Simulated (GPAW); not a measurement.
# CdTe (F-43m) in GPAW: further runs, part 2 of 2

GPAW 26.7.0. The steps go on from the part before.

## 3. Band structure, r2SCAN, spin-orbit coupling, no magnetisation

Contents of run.py:

```python
import numpy as np
from ase.dft.bandgap import bandgap
from ase.io import read, write
from ase.units import GPa
from gpaw import GPAW, PW
from gpaw.spinorbit import soc_eigenstates

atoms = read('POSCAR')

calc = GPAW(mode=PW(600),
            xc='MGGA_X_R2SCAN+MGGA_C_R2SCAN',
            kpts={'size': (5, 5, 5), 'gamma': True},
            occupations={'name': 'fermi-dirac', 'width': 0.05},
            nbands=18,
            convergence={'density': 1e-05, 'energy': 1e-05},
            maxiter=150,
            txt='gpaw.txt')
atoms.calc = calc
energy = atoms.get_potential_energy()
forces = atoms.get_forces()
stress = atoms.get_stress()
calc.write('gs.gpw')
write('result.traj', atoms)
print(f'Energy: {energy:.6f} eV')
print('Forces (eV/A):')
print(forces.round(4))
print('Stress (GPa):', (stress / GPa).round(3))
print('Fermi level:', round(calc.get_fermi_level(), 4), 'eV')
print(f'Gap: {bandgap(calc)[0]:.4f} eV, direct: {bandgap(calc, direct=True)[0]:.4f} eV')

path = atoms.cell.bandpath('GXWKGLUWLK,UX', npoints=60, eps=1e-4)
bs_calc = calc.fixed_density(kpts=path, symmetry='off', nbands=31,
                             convergence={'bands': 'CBM+6.0', 'eigenstates': 1e-6}, txt='bands.txt')
bs = bs_calc.band_structure()
bs.write('bs.json')
print(f'Gap on the path: {bandgap(bs_calc)[0]:.4f} eV')

soc = soc_eigenstates(bs_calc, theta=0, phi=0, ignore_xc_potential=True)
np.savetxt('soc_bands.dat', soc.eigenvalues(), fmt='%.4f')
mesh = soc_eigenstates('gs.gpw', theta=0, phi=0, ignore_xc_potential=True)
np.savetxt('soc_mesh.dat', mesh.eigenvalues(), fmt='%.4f')
print('Fermi level with spin-orbit coupling:', round(mesh.fermi_level, 4), 'eV')
```

Contents of POSCAR:

```
CdTe
1.0
    0.0000000000      3.2050000000      3.2050000000
    3.2050000000      0.0000000000      3.2050000000
    3.2050000000      3.2050000000      0.0000000000
Te Cd
1 1
Direct
    0.7500000000      0.7500000000      0.7500000000
    0.0000000000      0.0000000000      0.0000000000
```

Potentials or basis: GPAW PAW data sets (gpaw-data 1.2.1), pw.

Started as:

```
$ OMP_NUM_THREADS=1 python run.py
```

It converged, with:

- Free energy: -34.3314 eV
- Pressure: 3.0 GPa
- Band gap on the k mesh: 1.06 eV, direct
- Band gap along the path: 1.06 eV, direct

Levels at the corners of the path, in eV from the valence-band top:
| point | band 15 | band 16 | band 17 | band 18 | band 19 | band 20 | band 21 | band 22 |
| --- | --- | --- | --- | --- | --- | --- | --- | --- |
| Γ | 0.00 | 0.00 | 0.00 | 0.00 | 1.06 | 1.06 | 4.43 | 4.43 |
| X | -2.54 | -2.54 | -2.17 | -2.17 | 2.50 | 2.50 | 2.68 | 2.68 |
| W | -3.16 | -2.67 | -2.66 | -2.63 | 4.22 | 4.63 | 4.66 | 4.71 |
| K | -3.29 | -2.97 | -2.00 | -1.96 | 2.87 | 2.90 | 4.51 | 4.71 |
| Γ | 0.00 | 0.00 | 0.00 | 0.00 | 1.06 | 1.06 | 4.43 | 4.43 |
| L | -1.45 | -1.45 | -0.88 | -0.88 | 1.95 | 1.95 | 5.19 | 5.19 |
| U | -3.29 | -2.97 | -2.00 | -1.96 | 2.87 | 2.90 | 4.51 | 4.71 |
| W | -3.16 | -2.67 | -2.66 | -2.63 | 4.22 | 4.63 | 4.66 | 4.71 |
| L | -1.45 | -1.45 | -0.88 | -0.88 | 1.95 | 1.95 | 5.19 | 5.19 |
| K | -3.29 | -2.97 | -2.00 | -1.96 | 2.87 | 2.90 | 4.51 | 4.71 |
| U | -3.29 | -2.97 | -2.00 | -1.96 | 2.87 | 2.90 | 4.51 | 4.71 |
| X | -2.54 | -2.54 | -2.17 | -2.17 | 2.50 | 2.50 | 2.68 | 2.68 |

Caveat: spin-orbit coupling was added after a scalar SCF, so levels and gaps hold it while energy, forces, pressure and moments don't; this program's spin-orbit splittings come out too wide for heavy elements; the PAW data sets were made with another functional, which shifts forces and pressure a little.

## 4. Equation of state, r4SCAN

Contents of run.py:

```python
from ase.eos import EquationOfState
from ase.io import Trajectory, read
from ase.units import GPa
from gpaw import GPAW, PW

atoms = read('CdTe.cif')

traj = Trajectory('eos.traj', 'w')
volumes, energies = [], []
for x in [0.94, 0.96, 0.98, 1.0, 1.02, 1.04, 1.06]:
    a = atoms.copy()
    a.set_cell(atoms.cell * x**(1 / 3), scale_atoms=True)
    calc = GPAW(mode=PW(600),
                xc='MGGA_X_R4SCAN+MGGA_C_R2SCAN',
                kpts={'size': (6, 6, 6), 'gamma': True},
                occupations={'name': 'fermi-dirac', 'width': 0.05},
                nbands=18,
                convergence={'density': 1e-05, 'energy': 1e-05},
                maxiter=150,
                txt=f'eos-{x:.2f}.txt')
    a.calc = calc
    energies.append(a.get_potential_energy(force_consistent=True))
    volumes.append(a.get_volume())
    p = -a.get_stress()[:3].mean() / GPa
    calc.write(f'eos-{x:.2f}.gpw')
    traj.write(a)
    print(f'{x:.2f} {volumes[-1]:10.4f} A^3 {energies[-1]:14.6f} eV {p:9.3f} GPa', flush=True)

v0, e0, B = EquationOfState(volumes, energies, eos='birchmurnaghan').fit()
print(f'V0 = {v0:.4f} A^3, E0 = {e0:.6f} eV, B0 = {B / GPa:.2f} GPa')
```

Contents of CdTe.cif:

```cif
data_CdTe
_cell_length_a 4.53255447
_cell_length_b 4.53255447
_cell_length_c 4.53255447
_cell_angle_alpha 60.00000000
_cell_angle_beta 60.00000000
_cell_angle_gamma 60.00000000
_space_group_name_H-M_alt 'P1'
_space_group_name_Hall 'P 1'
_space_group_IT_number 1
loop_
_space_group_symop_operation_xyz
'x,y,z'
loop_
_atom_site_label
_atom_site_type_symbol
_atom_site_symmetry_multiplicity
_atom_site_Wyckoff_symbol
_atom_site_fract_x
_atom_site_fract_y
_atom_site_fract_z
_atom_site_occupancy
Te1 Te 1 a 0.7500000000 0.7500000000 0.7500000000 1
Cd1 Cd 1 a 0.0000000000 0.0000000000 0.0000000000 1
```

Started as:

```
$ OMP_NUM_THREADS=1 python run.py
```

It converged, with:

- Equilibrium volume: 34.61 Å³/atom (rough: see the caveat)
- Bulk modulus: 42 GPa (rough)

Energy against volume, from the lowest point:
| volume (Å³/atom) | energy (meV/atom) |
| --- | --- |
| 30.947 | 61.37 |
| 31.605 | 39.63 |
| 32.263 | 23.14 |
| 32.922 | 11.35 |
| 33.580 | 3.91 |
| 34.239 | 0.22 |
| 34.897 | 0.00 |

Caveat: the PAW data sets were made with another functional, which shifts forces and pressure a little. The run has no spin-orbit coupling, so splittings on Te are missing.

## 5. Equation of state, C09-vdW

run.py: that of step 4 with these lines changed.

```diff
@@ -1,3 +1,4 @@
 from ase.eos import EquationOfState
-from ase.io import Trajectory, read
+from ase.io import Trajectory
+from ase.spacegroup import crystal
 from ase.units import GPa
@@ -5,3 +6,10 @@
 
-atoms = read('CdTe.cif')
+# Te 4c
+# Cd 4a
+atoms = crystal(['Te', 'Cd'],
+                basis=[[0.25, 0.25, 0.25],
+                       [0.0, 0.0, 0.0]],
+                spacegroup=216, setting=1,  # F-43m
+                cellpar=[6.41, 6.41, 6.41, 90.0, 90.0, 90.0],
+                primitive_cell=True)
 
@@ -13,3 +21,3 @@
     calc = GPAW(mode=PW(600),
-                xc='MGGA_X_R4SCAN+MGGA_C_R2SCAN',
+                xc={'name': 'C09-vdW', 'backend': 'libvdwxc'},
                 kpts={'size': (6, 6, 6), 'gamma': True},
@@ -23,6 +31,5 @@
     volumes.append(a.get_volume())
-    p = -a.get_stress()[:3].mean() / GPa
     calc.write(f'eos-{x:.2f}.gpw')
     traj.write(a)
-    print(f'{x:.2f} {volumes[-1]:10.4f} A^3 {energies[-1]:14.6f} eV {p:9.3f} GPa', flush=True)
+    print(f'{x:.2f} {volumes[-1]:10.4f} A^3 {energies[-1]:14.6f} eV', flush=True)
```

Started as:

```
$ OMP_NUM_THREADS=1 python run.py
```

It converged, with:

- Equilibrium volume: 34.33 Å³/atom
- Bulk modulus: 42 GPa
- Pressure derivative of the bulk modulus: 4.8

Energy against volume, from the lowest point:
```
volume (Å³/atom)  energy (meV/atom)
          30.947              53.04
          31.605              33.01
          32.263              18.21
          32.922               8.08
          33.580               2.16
          34.239               0.00
          34.897               1.15
```

Caveat: the PAW data sets were made with another functional, which shifts forces and pressure a little.

## 6. The runs side by side

| task | level | spin | k mesh | band path | band points | spin axis theta (degrees) | spin axis phi (degrees) | gap on the mesh (eV) | pressure (GPa) |
| --- | --- | --- | --- | --- | --- | --- | --- | --- | --- |
| band structure | r2SCAN | off | 7 × 7 × 7 | GXWKGLUWLK,UX | 80 | - | - | 1.37 | 2.9 |
| band structure | r2SCAN | SOC, no magnetisation | 5 × 5 × 5 | GXWKGLUWLK,UX | 60 | 0 | 0 | 1.06 | 3.0 |
| equation of state | r4SCAN | off | 6 × 6 × 6 | - | - | - | - | - | - |
| equation of state | C09-vdW | off | 6 × 6 × 6 | - | - | - | - | - | - |

Alike in all rows: potentials or basis GPAW PAW data sets (gpaw-data 1.2.1), pw; cell as given; cutoff (eV) 600; smearing fermi-dirac 0.05 eV.

Caveats: the PAW data sets were made with another functional, which shifts forces and pressure a little; spin-orbit coupling is left out, which moves the levels of the heavy elements (some runs); spin-orbit coupling was added after a scalar SCF, so levels and gaps hold it while energy, forces, pressure and moments don't (some runs); this program's spin-orbit splittings come out too wide for heavy elements (some runs).

Total energies depend on the potentials used, so only differences within one code and one set of settings carry meaning.

## 7. Against experiment

Step 2. Against the measured gap of CdTe, 1.607 eV (0 K; a printed reference work, data compilation), the calculated 1.37 eV is off by -0.23 eV. Spin-orbit coupling on Cd, Te is left out. The value is that of r2SCAN, without temperature or zero-point motion.

Step 3. A measured gap of CdTe is 1.607 eV (0 K; a printed reference work, data compilation); the calculated 1.06 eV misses it by -0.54 eV. The value is that of r2SCAN, without temperature or zero-point motion.

Step 5. Against the measured bulk modulus of CdTe, 42 GPa (powder; quoted in “Multiscale insight into the Cd1-xZnxTe vibrational-mechanical properties -- High-pressure experiments and ab initio calculations”, 2023, arxiv:2306.14539), the calculated 42 GPa is off by -0.4 %. The fit is for a static lattice scaled at fixed shape and fixed fractional positions.
